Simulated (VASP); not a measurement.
A run of VASP 6.6.1 is set up as follows.

File INCAR:

```
AGGAC = 1.0 ; AGGAX = 1.0
ALDAC = 0.0 ; ALDAX = 1.0
ALGO = Fast ; EDIFF = 1E-6
EDIFFG = -0.005 ; ENCUT = 600
GGA = B5 ; IBRION = 2
ISIF = 3 ; ISMEAR = -1
IVDW = 13 ; LASPH = T
LCHARG = F ; LREAL = F
LWAVE = F ; NELM = 60
NSW = 40 ; PREC = Accurate
SIGMA = 0.05 ; VDW_A1 = 0.44488865
VDW_A2 = 4.0933009 ; VDW_S6 = 1.0
VDW_S8 = 2.34076671
```

File KPOINTS:

```
k-points
0
Gamma
  10 10 10
```

File POSCAR:

```
SiC
1.0
    0.0000000000      2.1790000000      2.1790000000
    2.1790000000      0.0000000000      2.1790000000
    2.1790000000      2.1790000000      0.0000000000
Si C
1 1
Direct
    0.0000000000      0.0000000000      0.0000000000
    0.7500000000      0.7500000000      0.7500000000
```

Potentials or basis: VASP PAW PBE potentials, release 64 (Si, C).

Run with:

```bash
$ cat potpaw_PBE.64/Si/POTCAR potpaw_PBE.64/C/POTCAR > POTCAR
$ mpirun -np 1 vasp_std > vasp.out
```

Estimate the dispersion energy per atom.

-0.642 eV.

Estimate the relaxed volume.

10.33 Å³/atom.

Predict the space group after relaxing (to 0.05 Å).

F-43m (No. 216).

Predict the band gap on the k mesh.

1.70 eV, indirect (least direct gap 4.84 eV).

Final structure:
```
Si C
1.0
     0.00000    2.17753    2.17753
     2.17753    0.00000    2.17753
     2.17753    2.17753    0.00000
Si C
1 1
Direct
  0.00000 0.00000 0.00000
  0.75000 0.75000 0.75000
```

Caveat: the PAW data sets were made with another functional, which shifts forces and pressure a little. As with any semilocal functional, this BLYP gap is likely too small.

The BLYP+D4 cell relaxation behind this (2 atoms in its input) took 42 s on one MPI rank of Intel Xeon Platinum 8488C (Sapphire Rapids). The host was shared with other jobs, which can slow a run.
